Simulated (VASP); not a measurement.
# SnS2 in VASP: further runs

Aim: see how the results for SnS2 move with the level of theory and the settings. Levels: PBEsol, PBE. Tasks: single point.

Program: VASP 6.6.1. These are calculated values, not measurements. Logs are shortened: lines on timing, memory, paths and dates and some standing lists are left out, and cuts for length are marked.

## 1. Starting point

The cell holds a slab with vacuum, 3 atoms: a = 3.639 Å, b = 3.639 Å, c = 14.934 Å, α = 90.00°, β = 90.00°, γ = 120.00°.

## 2. Single point, PBEsol

Contents of INCAR:

```
SYSTEM = SnS2
ALGO = Normal
DIPOL = 0.5 0.5 0.500
EDIFF = 1E-7
ENCUT = 600
GGA = PS
IDIPOL = 3
ISIF = 2
ISMEAR = 0
LASPH = .TRUE.
LCHARG = .FALSE.
LDIPOL = .TRUE.
LREAL = .FALSE.
LVACPOTAV = .TRUE.
LVHAR = .TRUE.
LWAVE = .FALSE.
NBANDS = 24
NELM = 120
PREC = Accurate
SIGMA = 0.05
```

Contents of KPOINTS:

```
k-points
0
G
  7 7 1
  0 0 0
```

Contents of POSCAR:

```
SnS2
1.0
    3.6390000000      0.0000000000      0.0000000000
   -1.8195000000      3.1514664400      0.0000000000
    0.0000000000      0.0000000000     14.9340000000
S Sn
2 1
Direct
    0.6666666667      0.3333333333      0.4017677782
    0.3333333333      0.6666666667      0.5982322218
    0.0000000000      0.0000000000      0.5000000000
```

Potentials or basis: VASP PAW PBE potentials, release 64 (S, Sn_d).

Started as:

```console
$ cat potpaw_PBE.64/S/POTCAR potpaw_PBE.64/Sn_d/POTCAR > POTCAR
$ mpirun -np 1 vasp_std > vasp.out
```

OUTCAR:

```text
SYSTEM = SnS2
   EDIFF = 1E-7
   ENCUT = 600
   GGA = PS
   ISIF = 2
   ISMEAR = 0
   LASPH = .TRUE.
   LREAL = .FALSE.
   NELM = 120
   PREC = Accurate

 Found      8 irreducible k-points:

 Following reciprocal coordinates:
            Coordinates               Weight
  0.000000  0.000000  0.000000      1.000000
  0.142857 -0.000000  0.000000      6.000000
  0.285714  0.000000  0.000000      6.000000
  0.428571 -0.000000  0.000000      6.000000
  0.142857  0.142857  0.000000      6.000000
  0.285714  0.142857  0.000000     12.000000
   k-points           NKPTS =      8   k-points in BZ     NKDIM =      8   number of bands    NBANDS=     24
   number of dos      NEDOS =    301   number of ions     NIONS =      3
   total plane-waves  NPLWV = 108000
   dimension x,y,z NGX =    30 NGY =   30 NGZ =  120
   dimension x,y,z NGXF=    60 NGYF=   60 NGZF=  240
   ions per type =               2   1
   NGX,Y,Z   is equivalent  to a cutoff of  13.71, 13.71, 13.36 a.u.
   NGXF,Y,Z  is equivalent  to a cutoff of  27.41, 27.41, 26.72 a.u.
 SYSTEM =  SnS2
   PREC   = accura    normal or accurate (medium, high low for compatibility)
   ISTART =      0    job   : 0-new  1-cont  2-samecut
   ICHARG =      2    charge: 1-file 2-atom 10-const
   ISPIN  =      1    spin polarized calculation?
   LNONCOLLINEAR =      F non collinear calculations
   LSORBIT =      F    spin-orbit coupling
   LASPH  =      T    aspherical Exc in radial PAW
   ENCUT  =  600.0 eV  44.10 Ry    6.64 a.u.   7.27  7.27 29.83*2*pi/ulx,y,z
   NELM   =    120;   NELMIN=  2; NELMDL= -5     # of ELM steps
   EDIFF  = 0.1E-06   stopping-criterion for ELM
   LREAL  =      F    real-space projection
   EDIFFG = 0.1E-05   stopping-criterion for IOM
   NSW    =      0    number of steps for IOM
   IBRION =     -1    ionic relax: 0-MD 1-quasi-New 2-CG
   NFREE  =      0    steps in history (QN), initial steepest desc. (CG)
   ISIF   =      2    stress and relaxation
   ISYM   =      2    0-nonsym 1-usesym 2-fastsym
   POTIM  = 0.5000    time-step for ionic-motion
   TEBEG  =    0.0;   TEEND  =   0.0 temperature during run
   PSTRESS=    0.0 pullay stress
   NELECT =      26.0000    total number of electrons
   NUPDOWN=      -1.0000    fix difference up-down
   EMIN   =  10.00;   EMAX   =-10.00  energy-range for DOS
   EFERMI =   0.00;   METHOD = LEGACY
   ISMEAR =     0;   SIGMA  =   0.05  broadening in eV -4-tet -1-fermi 0-gaus
   EFERMI_NEDOS =   21; number of points for ismear=-14 and -15
   IALGO  =     38    algorithm
   IMIX   =      4    mixing-type and parameters
     AMIX     =   0.40;   BMIX     =  1.00
     AMIX_MAG =   1.60;   BMIX_MAG =  1.00
  volume/ion in A,a.u.               =      57.09       385.25
  Fermi-wavevector in a.u.,A,eV,Ry     =   0.873325  1.650344 10.377105  0.762696
  Thomas-Fermi vector in A             =   1.992699
   LORBIT       =      0    0 simple, 1 ext, 2 COOP (PROOUT), +10 PAW based schemes
   GGA     = PS    functional components
   LHFCALC =     F    Hartree Fock is set to
   AEXX    =    0.0000 exact exchange contribution
   IVDW    =     0    specifies the selected vdW correction
   LEPSILON=     F    determine dielectric tensor
   LRPA    =     F    only Hartree local field effects (RPA)
 non-spin polarized calculation
 Gauss-broadening in eV      SIGMA  =   0.05
  energy-cutoff  :      600.00
  volume of cell :      171.27
 maximum number of plane-waves:      5765
 NGX is ok and might be reduce to    30
   NGX = 15   NGY = 15   NGZ = 59

 number of electron      25.9999996 magnetization

 dipolmoment           0.000000      0.000000     -0.000000 electrons x Angstroem

 Free energy of the ion-electron system (eV)
  ---------------------------------------------------
  ext. energy  EPLUGINS =         0.00000000
  ---------------------------------------------------
  free energy    TOTEN  =       -14.23978444 eV

  energy without entropy =      -14.23978444  energy(sigma->0) =      -14.23978444

 E-fermi :  -1.9697     XC(G=0):  -4.4510

 val. band max:       -2.2954950463   @ k =   0.1429  -0.0000   0.0000
 cond. band min:      -0.6388141216   @ k =   0.4286  -0.0000   0.0000
 fundamental gap:      1.6566809246
 Fermi energy:        -1.9696814973

 k-point     1 :       0.0000    0.0000    0.0000
  band No.  band energies     occupation
      1     -22.9870      2.00000
      2     -22.9870      2.00000
      3     -22.9415      2.00000
      4     -22.9124      2.00000
      5     -22.9124      2.00000
      6     -15.9049      2.00000
[... 16 lines left out ...]
     23       7.2816      0.00000
     24       7.6255      0.00000

 k-point     2 :       0.1429   -0.0000    0.0000
  band No.  band energies     occupation
      1     -23.0006      2.00000
      2     -22.9749      2.00000
      3     -22.9323      2.00000
      4     -22.9200      2.00000
      5     -22.9111      2.00000
      6     -15.6734      2.00000
[... 16 lines left out ...]
     23       7.4988      0.00000
     24       7.6449      0.00000

 k-point     3 :       0.2857    0.0000    0.0000
  band No.  band energies     occupation
      1     -23.0363      2.00000
      2     -22.9568      2.00000
      3     -22.9403      2.00000
      4     -22.9034      2.00000
      5     -22.8989      2.00000
      6     -15.0196      2.00000
[... 16 lines left out ...]
     23       7.9800      0.00000
     24       8.5730      0.00000

 k-point     4 :       0.4286   -0.0000    0.0000
  band No.  band energies     occupation
      1     -23.0668      2.00000
      2     -22.9524      2.00000
      3     -22.9519      2.00000
      4     -22.8828      2.00000
      5     -22.8787      2.00000
      6     -14.1722      2.00000
[... 16 lines left out ...]
     23       8.8185      0.00000
     24       9.5460      0.00000

 k-point     5 :       0.1429    0.1429    0.0000
  band No.  band energies     occupation
      1     -23.0191      2.00000
      2     -22.9680      2.00000
      3     -22.9297      2.00000
      4     -22.9206      2.00000
      5     -22.8994      2.00000
      6     -15.2280      2.00000
[... 16 lines left out ...]
     23       7.8843      0.00000
     24       7.9732      0.00000

 k-point     6 :       0.2857    0.1429    0.0000
  band No.  band energies     occupation
      1     -23.0441      2.00000
      2     -22.9659      2.00000
      3     -22.9394      2.00000
      4     -22.9044      2.00000
      5     -22.8803      2.00000
      6     -14.4447      2.00000
[... 16 lines left out ...]
     23       8.4504      0.00000
     24       8.7120      0.00000

 [... further k-points ...]

------------------------ aborting loop because EDIFF is reached ----------------------------------------

  FORCE on cell =-STRESS in cart. coord.  units (eV):
  Direction    XX          YY          ZZ          XY          YZ          ZX
  --------------------------------------------------------------------------------------
  -------------------------------------------------------------------------------------
  Total        0.2614139      0.2614139      0.3036180      0.0000000      0.0000000     -0.0000000
  in kB        2.4455038      2.4455038      2.8403200      0.0000000      0.0000000     -0.0000000
  external PRESSURE =       2.5771092 kB  Pullay stress =       0.0000000 kB

 VOLUME and BASIS-vectors are now :
 -----------------------------------------------------------------------------
  energy-cutoff  :      600.00
  volume of cell :      171.27
      direct lattice vectors                 reciprocal lattice vectors
     3.639000000  0.000000000  0.000000000     0.274800769  0.158656298  0.000000000
    -1.819500000  3.151466440  0.000000000     0.000000000  0.317312597  0.000000000
     0.000000000  0.000000000 14.934000000     0.000000000  0.000000000  0.066961296

 POSITION                                       TOTAL-FORCE (eV/Angst)
 -----------------------------------------------------------------------------------
      1.81950      1.05049      6.00000        -0.000000      0.000000     -0.106176
     -0.00000      2.10098      8.93400         0.000000     -0.000000      0.106176
      0.00000      0.00000      7.46700        -0.000000      0.000000      0.000000
 -----------------------------------------------------------------------------------
    total drift:                               -0.000000     -0.000000     -0.000000

  FREE ENERGIE OF THE ION-ELECTRON SYSTEM (eV)
  ---------------------------------------------------
  free  energy   TOTEN  =       -14.2397844395 eV

  energy  without entropy=      -14.2397844395  energy(sigma->0) =      -14.23978444

 vacuum level on the upper side and lower side of the slab         4.443         4.443
```

stdout:

```text
POSCAR found type information on POSCAR S Sn
 POSCAR found :  2 types and       3 ions
 scaLAPACK will be used
 -----------------------------------------------------------------------------
[... 23 lines left out ...]
|     Did not find any points to average over, which means that no vacuum     |
|     field-free region was found. Please increase the size of  your cell     |
|     in the dimension of the dipole correction to obtain accurate            |
|     workfunction values.                                                    |
|                                                                             |
 -----------------------------------------------------------------------------
```

Run time: 63 s. Hardware: 1 thread of Intel Xeon 6975P-C (Granite Rapids), shared host; peak memory 0.3 GiB.

These settings aren't checked as converged: the numbers below hold their error.

What came out:

```yaml
Free_energy: -14.2398 eV
Largest_force: 0.106 eV/Å
Band_gap_on_the_k_mesh: 1.66 eV, indirect (least direct gap 1.91 eV)
Ionisation_potential_of_the_upper_face: 6.74 eV
```

Caveat: the PAW data sets were made with another functional, which shifts forces and pressure a little; spin-orbit coupling is left out, which moves the levels of the heavy elements.

## 3. Single point, PBE

This run uses another cell than the first one, of 22.43 Å³/atom, 0.393 times its volume.

Contents of INCAR:

```
SYSTEM = SnS2
PREC = Accurate
ENCUT = 520
EDIFF = 1E-7
ISMEAR = 0
SIGMA = 0.027000000000000003
LREAL = .FALSE.
LASPH = .TRUE.
NELM = 100
ALGO = Normal
ISIF = 2
LWAVE = .FALSE.
LCHARG = .FALSE.
GGA = PE
```

Contents of KPOINTS:

```
Automatic mesh
0
G
  8 8 5
  0 0 0
```

Contents of POSCAR:

```
SnS2
1.0
    3.6390000000      0.0000000000      0.0000000000
   -1.8195000000      3.1514664444      0.0000000000
    0.0000000000      0.0000000000      5.8680000000
Sn S
1 2
Direct
    0.0000000000      0.0000000000      0.0000000000
    0.6666666667      0.3333333333      0.7500000000
    0.3333333333      0.6666666667      0.2500000000
```

Potentials or basis: VASP PAW PBE potentials, release 64 (Sn_d, S).

Started as:

```console
$ cat potpaw_PBE.64/Sn_d/POTCAR potpaw_PBE.64/S/POTCAR > POTCAR
$ mpirun -np 1 vasp_std > vasp.out
```

Run time: 36 s. Hardware: 1 thread of Intel Xeon Platinum 8488C (Sapphire Rapids), shared host; peak memory 0.2 GiB.

Results (log left out):

| Property | Result |
| --- | --- |
| Free energy | -13.1387 eV |
| Pressure | 4.2 GPa |
| Largest force | 0.241 eV/Å |
| Band gap on the k mesh | 1.48 eV, indirect (least direct gap 1.95 eV) |

Forces in eV/Å, atoms in the order of the input:
```
Sn   0.000  0.000  0.000
S    0.000  0.000 -0.241
S    0.000  0.000  0.241
```

Stress tensor (GPa, compression positive):
```
4.27 0.00 0.00
0.00 4.27 0.00
0.00 0.00 3.93
```

Levels at points of the mesh, in eV from the valence-band top:
```csv
k point,band 10,band 11,band 12,band 13,band 14,band 15,band 16,band 17
"(0.00, 0.00, 0.00)",-0.64,-0.36,-0.36,0.00,2.01,3.67,5.46,5.46
"(0.50, 0.00, 0.00)",-2.76,-2.56,-1.04,-0.29,1.74,4.50,5.95,6.15
```

Caveat: spin-orbit coupling is left out, which moves the levels of the heavy elements; an odd mesh through Γ misses points on the zone boundary, where band edges often lie; this functional lacks dispersion, which binds the layers, so the pressure and a relaxed spacing across them are unreliable.

## 4. For comparison

An earlier run on the cell as given: functional PBEsol; potentials or basis VASP PAW PBE potentials, release 64 (Sn_d, S); cutoff 520 eV; k mesh 8 × 8 × 5; occupations fermi-dirac, width 0.05 eV; no spin polarisation.

* Pressure: 1.1 GPa
* Largest force: 0.099 eV/Å
* Band gap on the k mesh: 1.39 eV, indirect (least direct gap 1.87 eV)
